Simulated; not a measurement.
# BrCl: how the plane-wave cutoff moves the results

All numbers below come from DFT PBEsol, scalar-relativistic, plane waves, PAW.

```xyz
4
Lattice="4.0255 -2.5151 0.0000 4.0255 2.5151 0.0000 0.0000 0.0000 7.8211" Properties=species:S:1:pos:R:3 pbc="T T T"
Br    4.0255   -2.4842    2.9210
Br    4.0255    2.4842    6.8316
Cl    4.0255    1.0940    4.9001
Cl    4.0255   -1.0940    0.9896
```

* Γ-centred k-mesh: 6×6×4
* occupation rule: Gaussian smearing, 0.02 eV
* spin treatment: unpolarised
* valence charge of the PAW sets: Br 7, Cl 7

The atoms are held and the plane-wave cutoff is swept. Energies are extrapolated to zero smearing and count from the reference run, 500 eV. The cell isn't necessarily relaxed at this level. Pressure is positive in compression and holds a correction for the finite cutoff (Pulay stress).

Problem. One run gave ΔE = 1.88 meV/atom and P = -1.02 GPa. Which plane-wave cutoff did it use, of 250, 300, 350, 420?

Solution. 350 eV. All runs:

```csv
cutoff (eV),ΔE (meV/atom),P (GPa),largest change of a force component (eV/Å),gap on mesh (eV),plane waves at Γ
250,137,-0.99,0.013,1.757,1393
300,19.2,-1.00,0.007,1.759,1851
350,1.88,-1.02,0.001,1.759,2329
420,0.45,-1.02,0.000,1.759,3107
500,0.00,-1.02,0.000,1.759,4023
```

Cost: 5 timed runs behind this (PBEsol single point; inputs of 4 atoms) needed 2.6 to 6.1 s of wall time each (median 3.8 s), on 2 threads (processor not recorded). The program was a development build.
